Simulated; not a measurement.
**CeMg: computed DOS**

```cif
data_structure
_symmetry_space_group_name_H-M 'Pm-3m'
_symmetry_Int_Tables_number 221
_cell_length_a 3.8387
_cell_length_b 3.8387
_cell_length_c 3.8387
_cell_angle_alpha 90.000
_cell_angle_beta 90.000
_cell_angle_gamma 90.000
_cell_volume 56.57
loop_
_atom_site_label
_atom_site_type_symbol
_atom_site_symmetry_multiplicity
_atom_site_Wyckoff_symbol
_atom_site_fract_x
_atom_site_fract_y
_atom_site_fract_z
_atom_site_occupancy
Ce1 Ce 1 b 0.50000 0.50000 0.50000 1
Mg1 Mg 1 a 0.00000 0.00000 0.00000 1
```

The runs use the primitive cell with vectors (3.839, 0.000, 0.000), (0.000, 3.839, 0.000), (0.000, 0.000, 3.839) Å, to which the k mesh refers.

Structure from Materials Project entry mp-1062 (possibly hypothetical), not relaxed further.

Semilocal functionals without a Hubbard term describe localised f shells poorly; where the shell is localised, the real material differs.

No spin–orbit coupling, which matters for the heavy atoms here.

Computed with DFT, r2SCAN, all-electron LAPW, scalar-relativistic.

Sampling and basis: a Γ-centred 10×10×10 k mesh, Fermi–Dirac smearing of 0.03 eV, basis error target 0.25 meV/atom, no spin polarisation.

Problem. Which of the resolved shells contributes most within 0.3 eV of the Fermi level?

Solution. Ce 4f, with 83 % of all states there; Ce 5d follows with 13 %.

Problem. Where is the centre of the filled Ce 4f states between -14 eV and the top of the filled states?

Solution. -0.45 eV from the Fermi level.

Problem. Tabulate the density of states.

Solution. States per eV and cell, averaged over 0.6 eV, from -5.2 to 0.6 eV, with energies (bin centres) from the Fermi level; empty bins are left out. The partial columns, the largest 5 alone, are projections on Löwdin-orthogonalised atomic shells (those that the program's projection atoms carry: the occupied ones and, for some elements, an empty d or f shell; other empty shells have no column), summed over atoms of an element. Weights on diffuse s and p shells depend on that basis and aren't pure angular character.
| E (eV) | total | Ce 4f | Ce 5d | Mg 3s | Ce 6s | Ce 5p |
| --- | --- | --- | --- | --- | --- | --- |
| -5.0 | 0.08 | 0.00 | 0.00 | 0.03 | 0.05 | 0.00 |
| -4.4 | 0.23 | 0.00 | 0.01 | 0.08 | 0.12 | 0.01 |
| -3.8 | 0.37 | 0.00 | 0.03 | 0.15 | 0.17 | 0.01 |
| -3.2 | 0.87 | 0.00 | 0.27 | 0.34 | 0.23 | 0.03 |
| -2.6 | 1.67 | 0.02 | 0.85 | 0.59 | 0.15 | 0.03 |
| -2.0 | 0.26 | 0.00 | 0.14 | 0.07 | 0.04 | 0.00 |
| -1.4 | 1.27 | 0.07 | 0.80 | 0.07 | 0.24 | 0.01 |
| -0.8 | 2.65 | 0.41 | 1.64 | 0.07 | 0.32 | 0.02 |
| -0.2 | 2.63 | 1.32 | 1.06 | 0.04 | 0.01 | 0.01 |
| 0.4 | 22.16 | 20.15 | 1.65 | 0.05 | 0.12 | 0.02 |

The run behind this (2 atoms in its input) took 28 s of wall time on one thread (processor not recorded). The program was a development build.
